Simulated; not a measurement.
Clean, relaxed (100) surface of InSb, space group F-43m (No. 216) (top face towards +c; atoms held fixed, by place in the list: 1, 2, 3):

```
CELL_PARAMETERS angstrom
4.63519 0.00000 0.00000
0.00000 4.63519 0.00000
0.00000 0.00000 25.19394
ATOMIC_POSITIONS crystal
Sb 0.00000 0.50000 0.33738
In 0.50000 0.50000 0.40243
Sb 0.50000 0.00000 0.46748
In 0.00000 0.00000 0.53133
Sb 0.00000 0.50000 0.59798
In 0.50000 0.50000 0.66613
```

All numbers below come from DFT r2SCAN, scalar-relativistic, plane waves, PAW. Settings: cutoff 500 eV, Γ-centred mesh 6×6×1 on the computed 6-atom cell, Gaussian smearing of 0.10 eV; no spin polarisation. The cell repeats along c with a dipole correction in the vacuum.

With the adsorbate the run is spin-polarised, so any moments that the slab's own atoms take up count into E_ads.

E_ads counts from the clean slab and the free adsorbate (spin-polarised where it has unpaired electrons); negative means bound. With the adsorbate the cell is lengthened along c to keep the vacuum.

(1) Ti (atom) is put at the bridge (In-In) at (0.50, 0.00) site, one adsorbate per 21.5 Å². What structure does it relax to?

Each end is the local minimum or symmetric point that its start leads to.

The state reached may not be the lowest one.

Answers

(1) E_ads = -2.35 eV. Contacts: Ti–In 2.92 Å.

```xyz
7
Lattice="4.6352 0.0000 0.0000 0.0000 4.6352 0.0000 0.0000 0.0000 27.1939" Properties=species:S:1:pos:R:3 pbc="T T T"
Sb    0.0000    2.3176    8.5000
In    2.3176    2.3176   10.1388
Sb    2.3176    0.0000   11.7776
In    0.0000    0.0000   13.3909
Sb    0.0000    2.3176   15.0712
In    2.3176    2.3176   16.7098
Ti    2.3176    4.6352   18.4830
```

Cost: 3 runs of about 76 core-minutes in all, on Arm Neoverse V1 (shared hosts).